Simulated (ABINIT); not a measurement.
The system is ScS.

```
CELL_PARAMETERS angstrom
0.00000 2.58300 2.58300
2.58300 0.00000 2.58300
2.58300 2.58300 0.00000
ATOMIC_POSITIONS crystal
Sc 0.50000 0.50000 0.50000
S 0.00000 0.00000 0.00000
```

Program: ABINIT 10.8.3 (patched build). Alike in all runs: task band structure; potentials or basis JTH PAW PBE v2.0; no spin polarisation; cell as given; k mesh 9 × 9 × 9; smearing fermi-dirac 0.05 eV.

Q: Order these runs on this cell by their pressure, lowest first.
A. level SOGGA; cutoff (eV) 544; fine-grid cutoff 1088.46 eV
B. level revPBE; cutoff (eV) 544; fine-grid cutoff 1088.46 eV
C. level SCAN; cutoff (eV) 653; fine-grid cutoff 1251.72 eV

A: A (-2.3 GPa), C (2.6 GPa), B (5.1 GPa).

Caveats: the PAW data sets were made with another functional, which shifts forces and pressure a little.

Runs at the PBE level aren't shown here.

Time and hardware: 3 timed runs behind this (inputs of 2 atoms) took 67 s to 5.3 min of wall time each, on one thread of Arm Neoverse V1. The hosts were shared, so the times are rough.
